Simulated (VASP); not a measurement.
# GaAgSe2 (I-42d) in VASP: reference runs

How does GaAgSe2 come out in PBE? The cell is run as given and disturbed.

All numbers are computed with VASP 6.6.1; they aren't measurements. Logs are shortened: lines on timing, memory, paths and dates and some standing lists are left out, and cuts for length are marked.

## Step 1: The structure

It takes space group I-42d (No. 122, tetragonal). The conventional cell has a = 5.992 Å, b = 5.992 Å, c = 10.883 Å, α = 90.00°, β = 90.00°, γ = 90.00°. Around Ag (site symmetry -4) lie 4 Se at 2.66 Å. Around Se (site symmetry 2) lie 2 Ga at 2.39 Å and 2 Ag at 2.66 Å. Ga (site symmetry -4) is surrounded by 4 Se at 2.39 Å.

## Step 2: Single point, PBE

Contents of INCAR:

```
ALGO = Normal ; EDIFF = 1E-7
ENCUT = 520 ; GGA = PE
ISIF = 2 ; ISMEAR = -1
LASPH = True ; LCHARG = False
LREAL = False ; LWAVE = False
NBANDS = 46 ; NELM = 100
PREC = Accurate ; SIGMA = 0.05
```

Contents of KPOINTS:

```
k-points
0
Gamma
  6 6 6
```

Contents of POSCAR:

```
GaAgSe2
1.0
   -2.9960500000      2.9960500000      5.4415000000
    2.9960500000     -2.9960500000      5.4415000000
    2.9960500000      2.9960500000     -5.4415000000
Ag Se Ga
2 4 2
Direct
    0.7500000000      0.2500000000      0.5000000000
    0.0000000000      0.0000000000      0.0000000000
    0.1633000000      0.6250000000      0.0383000000
    0.8750000000      0.8367000000      0.4617000000
    0.5867000000      0.1250000000      0.9617000000
    0.3750000000      0.4133000000      0.5383000000
    0.2500000000      0.7500000000      0.5000000000
    0.5000000000      0.5000000000      0.0000000000
```

Potentials or basis: VASP PAW PBE potentials, release 64 (Ag, Se, Ga_d).

Run with:

```sh
$ cat potpaw_PBE.64/Ag/POTCAR potpaw_PBE.64/Se/POTCAR potpaw_PBE.64/Ga_d/POTCAR > POTCAR
$ mpirun -np 1 vasp_std > vasp.out
```

OUTCAR:

```text
EDIFF = 1E-7
   ENCUT = 520
   GGA = PE
   ISIF = 2
   ISMEAR = -1
   LASPH = True
   LREAL = False
   NELM = 100
   PREC = Accurate

 ion  position               nearest neighbor table
   1  0.750  0.250  0.500-   3 2.66   4 2.66   6 2.66   5 2.66
   2  0.000  0.000  0.000-   6 2.66   3 2.66   5 2.66   4 2.66
   3  0.163  0.625  0.038-   7 2.39   8 2.39   2 2.66   1 2.66
   4  0.875  0.837  0.462-   7 2.39   8 2.39   2 2.66   1 2.66
   5  0.587  0.125  0.962-   7 2.39   8 2.39   1 2.66   2 2.66
   6  0.375  0.413  0.538-   8 2.39   7 2.39   1 2.66   2 2.66
   7  0.250  0.750  0.500-   3 2.39   4 2.39   5 2.39   6 2.39
   8  0.500  0.500  0.000-   6 2.39   4 2.39   5 2.39   3 2.39

  LATTYP: Found a body centered tetragonal cell.
 ALAT       =     5.9921000000
 C/A-ratio  =     1.8162246958

  Lattice vectors:

 A1 = (  -2.9960500000,   2.9960500000,   5.4415000000)
 A2 = (   2.9960500000,  -2.9960500000,   5.4415000000)
 A3 = (   2.9960500000,   2.9960500000,  -5.4415000000)

Analysis of symmetry for initial positions (statically):
=====================================================================
 Subroutine PRICEL returns:
 Original cell was already a primitive cell.

 Routine SETGRP: Setting up the symmetry group for a
 body centered tetragonal supercell.

 Subroutine GETGRP returns: Found  8 space group operations
 (whereof  4 operations were pure point group operations)
 out of a pool of 16 trial point group operations.

The static configuration has the point symmetry S_4 .
 The point group associated with its full space group is D_2d.

Analysis of symmetry for dynamics (positions and initial velocities):
=====================================================================
 Subroutine PRICEL returns:
 Original cell was already a primitive cell.

 Routine SETGRP: Setting up the symmetry group for a
 body centered tetragonal supercell.

 Subroutine GETGRP returns: Found  8 space group operations
 (whereof  4 operations were pure point group operations)
 out of a pool of 16 trial point group operations.

The dynamic configuration has the point symmetry S_4 .
 The point group associated with its full space group is D_2d.

 Subroutine INISYM returns: Found  8 space group operations
 (whereof  4 operations are pure point group operations),
 and found     1 'primitive' translations

[... 111 lines left out ...]
   NFREE  =      0    steps in history (QN), initial steepest desc. (CG)
   ISIF   =      2    stress and relaxation
   ISYM   =      2    0-nonsym 1-usesym 2-fastsym
   POTIM  = 0.5000    time-step for ionic-motion
   TEBEG  =    0.0;   TEEND  =   0.0 temperature during run
   PSTRESS=    0.0 pullay stress
   NELECT =      72.0000    total number of electrons
   NUPDOWN=      -1.0000    fix difference up-down
   EMIN   =  10.00;   EMAX   =-10.00  energy-range for DOS
   EFERMI =   0.00;   METHOD = LEGACY
   ISMEAR =    -1;   SIGMA  =   0.05  broadening in eV -4-tet -1-fermi 0-gaus
   EFERMI_NEDOS =   21; number of points for ismear=-14 and -15
   IALGO  =     38    algorithm
   IMIX   =      4    mixing-type and parameters
     AMIX     =   0.40;   BMIX     =  1.00
     AMIX_MAG =   1.60;   BMIX_MAG =  1.00
  volume/ion in A,a.u.               =      24.42       164.81
  Fermi-wavevector in a.u.,A,eV,Ry     =   1.173708  2.217987 18.743258  1.377591
  Thomas-Fermi vector in A             =   2.310117
   LORBIT       =      0    0 simple, 1 ext, 2 COOP (PROOUT), +10 PAW based schemes
   GGA     = PE    functional components
   LHFCALC =     F    Hartree Fock is set to
   AEXX    =    0.0000 exact exchange contribution
   IVDW    =     0    specifies the selected vdW correction
   LEPSILON=     F    determine dielectric tensor
   LRPA    =     F    only Hartree local field effects (RPA)
 non-spin polarized calculation
  energy-cutoff  :      520.00
  volume of cell :      195.38
 maximum number of plane-waves:      5312
 NGX is ok and might be reduce to    54
   NGX = 25   NGY = 25   NGZ = 25

 number of electron      72.0000023 magnetization

 Free energy of the ion-electron system (eV)
  ---------------------------------------------------
  ext. energy  EPLUGINS =         0.00000000
  ---------------------------------------------------
  free energy    TOTEN  =       -28.71065645 eV

  energy without entropy =      -28.71060331  energy(sigma->0) =      -28.71062988

 E-fermi :   3.5839     XC(G=0):  -9.3741

 val. band max:        3.2944987799   @ k =   0.0000   0.0000   0.0000
 cond. band min:       3.8253295415   @ k =   0.0000   0.0000   0.0000
 fundamental gap:      0.5308307617
 Fermi energy:         3.5839278884

 k-point     1 :       0.0000    0.0000    0.0000
  band No.  band energies     occupation
      1     -11.8062      2.00000
      2     -11.8041      2.00000
      3     -11.8041      2.00000
      4     -11.6454      2.00000
      5     -11.6300      2.00000
      6     -11.6300      2.00000
[... 1165 lines left out ...]
     45       9.0902      0.00000
     46       9.4442      0.00000

 [... further k-points ...]

------------------------ aborting loop because EDIFF is reached ----------------------------------------

  FORCE on cell =-STRESS in cart. coord.  units (eV):
  Direction    XX          YY          ZZ          XY          YZ          ZX
  --------------------------------------------------------------------------------------
  -------------------------------------------------------------------------------------
  Total        4.2719832      4.2719832      4.2942815      0.0000000      0.0000000     -0.0000000
  in kB       35.0318747     35.0318747     35.2147293      0.0000000      0.0000000     -0.0000000
  external PRESSURE =      35.0928262 kB  Pullay stress =       0.0000000 kB

 VOLUME and BASIS-vectors are now :
 -----------------------------------------------------------------------------
  energy-cutoff  :      520.00
  volume of cell :      195.38
      direct lattice vectors                 reciprocal lattice vectors
    -2.996050000  2.996050000  5.441500000     0.000000000  0.166886400  0.091886428
     2.996050000 -2.996050000  5.441500000     0.166886400  0.000000000  0.091886428
     2.996050000  2.996050000 -5.441500000     0.166886400  0.166886400  0.000000000

 POSITION                                       TOTAL-FORCE (eV/Angst)
 -----------------------------------------------------------------------------------
      0.00000      2.99605      2.72075        -0.000000     -0.000000     -0.000000
      0.00000      0.00000      0.00000        -0.000000     -0.000000     -0.000000
      1.49802     -1.26853      4.08112        -0.000000     -0.593124     -0.000000
      1.26853      1.49802      6.80187         0.593124     -0.000000      0.000000
      1.49802      4.26458     -1.36037        -0.000000      0.593124      0.000000
      1.72752      1.49802      1.36038        -0.593124     -0.000000     -0.000000
      2.99605      0.00000      2.72075         0.000000     -0.000000      0.000000
      0.00000      0.00000      5.44150         0.000000     -0.000000      0.000000
 -----------------------------------------------------------------------------------
    total drift:                                0.000003      0.000003     -0.000000

  FREE ENERGIE OF THE ION-ELECTRON SYSTEM (eV)
  ---------------------------------------------------
  free  energy   TOTEN  =       -28.7106564475 eV

  energy  without entropy=      -28.7106033094  energy(sigma->0) =      -28.71062988
```

OSZICAR:

```text
N       E                     dE             d eps       ncg     rms          rms(c)
DAV:   1     0.668593283519E+03    0.66859E+03   -0.31791E+04  3144   0.187E+03
DAV:   2     0.668496457014E+02   -0.60174E+03   -0.57469E+03  2986   0.556E+02
DAV:   3    -0.241709971295E+02   -0.91021E+02   -0.89076E+02  3148   0.151E+02
DAV:   4    -0.294507239621E+02   -0.52797E+01   -0.52413E+01  3368   0.408E+01
DAV:   5    -0.295819008011E+02   -0.13118E+00   -0.13096E+00  3156   0.602E+00    0.927E+00
DAV:   6    -0.287202009297E+02    0.86170E+00   -0.21718E+00  3568   0.204E+01    0.696E+00
DAV:   7    -0.287078189062E+02    0.12382E-01   -0.11662E+00  3306   0.526E+00    0.312E+00
DAV:   8    -0.287089414782E+02   -0.11226E-02   -0.78536E-02  3164   0.240E+00    0.106E+00
DAV:   9    -0.287100693709E+02   -0.11279E-02   -0.11347E-02  3566   0.740E-01    0.204E-01
DAV:  10    -0.287103168631E+02   -0.24749E-03   -0.95404E-04  3666   0.182E-01    0.979E-02
DAV:  11    -0.287106588390E+02   -0.34198E-03   -0.48330E-04  3012   0.113E-01    0.198E-02
DAV:  12    -0.287106547949E+02    0.40440E-05   -0.34520E-05  3556   0.555E-02    0.111E-02
DAV:  13    -0.287106555615E+02   -0.76658E-06   -0.10345E-05  3288   0.137E-02    0.435E-03
DAV:  14    -0.287106562014E+02   -0.63992E-06   -0.13024E-06  3360   0.658E-03    0.173E-03
DAV:  15    -0.287106564368E+02   -0.23539E-06   -0.51103E-07  2832   0.359E-03    0.155E-03
DAV:  16    -0.287106564475E+02   -0.10692E-07   -0.43491E-08  1792   0.158E-03
   1 F= -.28710656E+02 E0= -.28710630E+02  d E =-.531381E-04
```

stdout:

```text
POSCAR found type information on POSCAR AgSeGa
 POSCAR found :  3 types and       8 ions
 scaLAPACK will be used
 LDA part: xc-table for (Slater+PW92), standard interpolation
 POSCAR, INCAR and KPOINTS ok, starting setup
 FFT: planning ... GRIDC
 FFT: planning ... GRID_SOFT
 FFT: planning ... GRID
 WAVECAR not read
 entering main loop
```

It took 7.1 min on 1 thread of Intel Xeon Platinum 8259CL at 2.50GHz (Skylake/Cascade Lake), shared host; peak memory 0.55 GiB.

What came out:

```yaml
Free_energy: -28.7107 eV
Pressure: 3.5 GPa
Largest_force: 0.593 eV/Å
Band_gap_on_the_k_mesh: 0.53 eV, direct
```

Forces in eV/Å, atoms in the order of the input:
```
Ag   0.000  0.000  0.000
Ag   0.000  0.000  0.000
Se   0.000 -0.593  0.000
Se   0.593  0.000  0.000
Se   0.000  0.593  0.000
Se  -0.593  0.000  0.000
Ga   0.000  0.000  0.000
Ga   0.000  0.000  0.000
```

As with any semilocal functional, this PBE gap is likely too small.

## Step 3: Single point, PBE (atoms moved at random, drawn with an rms of 0.05 Å)

Contents of INCAR:

```
SYSTEM = GaAgSe2
PREC     = Accurate       ! precision mode
ENCUT    = 520            ! plane-wave cutoff, eV
EDIFF    = 1E-7           ! SCF threshold, eV
ISMEAR   = -1             ! smearing method
SIGMA    = 0.05           ! smearing width, eV
LREAL    = .FALSE.        ! projectors in reciprocal space
LASPH    = .TRUE.         ! aspherical terms in the spheres
NELM     = 100            ! most SCF steps
ALGO     = Normal         ! electronic algorithm
ISIF     = 2              ! what is computed and relaxed
LWAVE    = .FALSE.        ! write WAVECAR
LCHARG   = .FALSE.        ! write CHGCAR
GGA      = PE             ! functional
NBANDS   = 46             ! bands
```

Contents of KPOINTS:

```
Automatic mesh
0
G
  6 6 6
  0 0 0
```

Contents of POSCAR:

```
GaAgSe2
1.0
   -2.9960500000      2.9960500000      5.4415000000
    2.9960500000     -2.9960500000      5.4415000000
    2.9960500000      2.9960500000     -5.4415000000
Ag Se Ga
2 4 2
Direct
    0.7494270000      0.2541990000      0.4944300000
    0.0065460000      0.0012260000      0.0028330000
    0.1719140000      0.6280070000      0.0439240000
    0.8629430000      0.8289830000      0.4471820000
    0.5795780000      0.1363170000      0.9638950000
    0.3748450000      0.4166140000      0.5353260000
    0.2593900000      0.7562500000      0.5079470000
    0.4987670000      0.4947150000     -0.0064210000
```

Potentials or basis: VASP PAW PBE potentials, release 64 (Ag, Se, Ga_d).

Run with:

```sh
$ cat potpaw_PBE.64/Ag/POTCAR potpaw_PBE.64/Se/POTCAR potpaw_PBE.64/Ga_d/POTCAR > POTCAR
$ mpirun -np 1 vasp_std > vasp.out
```

OUTCAR:

```text
SYSTEM = GaAgSe2
   PREC = Accurate
   ENCUT = 520
   EDIFF = 1E-7
   ISMEAR = -1
   LREAL = .FALSE.
   LASPH = .TRUE.
   NELM = 100
   ISIF = 2
   GGA = PE

 ion  position               nearest neighbor table
   1  0.749  0.254  0.494-   5 2.62   6 2.67   3 2.70   4 2.71
   2  0.007  0.001  0.003-   6 2.65   3 2.66   4 2.69   5 2.76
   3  0.172  0.628  0.044-   8 2.37   7 2.39   2 2.66   1 2.70
   4  0.863  0.829  0.447-   8 2.34   7 2.46   2 2.69   1 2.71
   5  0.580  0.136  0.964-   8 2.30   7 2.36   1 2.62   2 2.76
   6  0.375  0.417  0.535-   7 2.37   8 2.40   2 2.65   1 2.67
   7  0.259  0.756  0.508-   5 2.36   6 2.37   3 2.39   4 2.46
   8  0.499  0.495  0.994-   5 2.30   4 2.34   3 2.37   6 2.40

  LATTYP: Found a body centered tetragonal cell.
 ALAT       =     5.9921000000
 C/A-ratio  =     1.8162246958

  Lattice vectors:

 A1 = (  -2.9960500000,   2.9960500000,   5.4415000000)
 A2 = (   2.9960500000,  -2.9960500000,   5.4415000000)
 A3 = (   2.9960500000,   2.9960500000,  -5.4415000000)

Analysis of symmetry for initial positions (statically):
=====================================================================
 Subroutine PRICEL returns:
 Original cell was already a primitive cell.

 Routine SETGRP: Setting up the symmetry group for a
 body centered tetragonal supercell.

 Subroutine GETGRP returns: Found  1 space group operations
 (whereof  1 operations were pure point group operations)
 out of a pool of 16 trial point group operations.

The static configuration has the point symmetry C_1 .

Analysis of symmetry for dynamics (positions and initial velocities):
=====================================================================
 Subroutine PRICEL returns:
 Original cell was already a primitive cell.

 Routine SETGRP: Setting up the symmetry group for a
[... 141 lines left out ...]
  Thomas-Fermi vector in A             =   2.310117
   LORBIT       =      0    0 simple, 1 ext, 2 COOP (PROOUT), +10 PAW based schemes
   GGA     = PE    functional components
   LHFCALC =     F    Hartree Fock is set to
   AEXX    =    0.0000 exact exchange contribution
   IVDW    =     0    specifies the selected vdW correction
   LEPSILON=     F    determine dielectric tensor
   LRPA    =     F    only Hartree local field effects (RPA)
 non-spin polarized calculation
  energy-cutoff  :      520.00
  volume of cell :      195.38
 maximum number of plane-waves:      5312
 NGX is ok and might be reduce to    54
   NGX = 25   NGY = 25   NGZ = 25

 number of electron      72.0000003 magnetization

 Free energy of the ion-electron system (eV)
  ---------------------------------------------------
  ext. energy  EPLUGINS =         0.00000000
  ---------------------------------------------------
  free energy    TOTEN  =       -28.54343667 eV

  energy without entropy =      -28.54340558  energy(sigma->0) =      -28.54342113

 E-fermi :   3.5707     XC(G=0):  -9.3707

 val. band max:        3.2428977650   @ k =   0.0000   0.0000   0.0000
 cond. band min:       3.8441874304   @ k =   0.0000   0.0000   0.0000
 fundamental gap:      0.6012896654
 Fermi energy:         3.5707195462

 k-point     1 :       0.0000    0.0000    0.0000
  band No.  band energies     occupation
      1     -11.8895      2.00000
      2     -11.8365      2.00000
      3     -11.8240      2.00000
      4     -11.6760      2.00000
      5     -11.6650      2.00000
      6     -11.6553      2.00000
[... 1165 lines left out ...]
     45       9.2816      0.00000
     46       9.7008      0.00000

 [... further k-points ...]

------------------------ aborting loop because EDIFF is reached ----------------------------------------

  FORCE on cell =-STRESS in cart. coord.  units (eV):
  Direction    XX          YY          ZZ          XY          YZ          ZX
  --------------------------------------------------------------------------------------
  -------------------------------------------------------------------------------------
  Total        5.0001213      4.7935926      4.8045414      0.0382243     -0.5614388      1.2672846
  in kB       41.0028819     39.3092690     39.3990527      0.3134534     -4.6040104     10.3922121
  external PRESSURE =      39.9037345 kB  Pullay stress =       0.0000000 kB

 VOLUME and BASIS-vectors are now :
 -----------------------------------------------------------------------------
  energy-cutoff  :      520.00
  volume of cell :      195.38
      direct lattice vectors                 reciprocal lattice vectors
    -2.996050000  2.996050000  5.441500000     0.000000000  0.166886400  0.091886428
     2.996050000 -2.996050000  5.441500000     0.166886400  0.000000000  0.091886428
     2.996050000  2.996050000 -5.441500000     0.166886400  0.166886400  0.000000000

 POSITION                                       TOTAL-FORCE (eV/Angst)
 -----------------------------------------------------------------------------------
     -0.00239      2.96506      2.77079         0.051743      0.219510     -0.102690
     -0.00745      0.02443      0.02688        -0.005113     -0.155894     -0.028716
      1.49808     -1.23488      4.11376         0.129043     -0.895059     -0.199396
      1.23803      1.44153      6.77327         0.762047      0.586542      0.599795
      1.55985      4.21591     -1.34949        -0.623794      1.212406     -0.205240
      1.72901      1.47872      1.39375        -0.612052      0.127946     -0.139040
      3.01045      0.03322      2.76261         0.095424     -0.545043     -0.339569
      2.96467      2.98895     -0.00053         0.202703     -0.550409      0.414856
 -----------------------------------------------------------------------------------
    total drift:                                0.000377     -0.000078      0.000122

  FREE ENERGIE OF THE ION-ELECTRON SYSTEM (eV)
  ---------------------------------------------------
  free  energy   TOTEN  =       -28.5434366731 eV

  energy  without entropy=      -28.5434055846  energy(sigma->0) =      -28.54342113
```

stdout:

```text
POSCAR found type information on POSCAR AgSeGa
 POSCAR found :  3 types and       8 ions
 scaLAPACK will be used
 LDA part: xc-table for (Slater+PW92), standard interpolation
 POSCAR, INCAR and KPOINTS ok, starting setup
 FFT: planning ... GRIDC
 FFT: planning ... GRID_SOFT
 FFT: planning ... GRID
 WAVECAR not read
 entering main loop
```

Wall time 28 min (1 thread of Intel Xeon Platinum 8259CL at 2.50GHz (Skylake/Cascade Lake), shared host); peak memory 1 GiB.

Results:

```
Free energy            : -28.5434 eV
Pressure               : 4.0 GPa
Largest force          : 1.379 eV/Å
Band gap on the k mesh : 0.60 eV, direct
```

Forces on the atoms (eV/Å):
```
Ag   0.052  0.220 -0.103
Ag  -0.005 -0.156 -0.029
Se   0.129 -0.895 -0.199
Se   0.762  0.587  0.600
Se  -0.624  1.212 -0.205
Se  -0.612  0.128 -0.139
Ga   0.095 -0.545 -0.340
Ga   0.203 -0.550  0.415
```
